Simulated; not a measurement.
Input and command of a plane-wave DFT calculation:

```yaml
crystal:
  lattice:
    - [0.0, 3.0475, 3.0475]
    - [3.0475, 0.0, 3.0475]
    - [3.0475, 3.0475, 0.0]
  atoms:
    - { symbol: "Y", position: [0.0, 0.0, 0.0] }
    - { symbol: Te, position: [0.5, 0.5, 0.5] }
basis:
  ecutwfc: 500
kpoints:
  mp_grid: { grid: [12, 12, 12] }
hamiltonian:
  xc: r2scan
scf:
  occupations: { method: gaussian, width: 0.1 }
output:
  forces: true
  stress: true
  eigenvalues: true
  populations: true
```

```bash
dft run input.yaml --threads 1 --pin off --max-ram 2560MiB --backend cpu --events-out ev --progress --plain --runs-dir out
```

Processor: Arm Neoverse V1, 1 thread, on a host shared with other jobs.

Problem. How long does it run, and how much memory does it take?

Solution. About 13 s on 1 thread of Arm Neoverse V1 (shared host), peak memory 0.51 GiB. It solves 18 bands at 72 k points (the mesh reduced by symmetry) with about 1459 plane waves, in 8 SCF iterations.
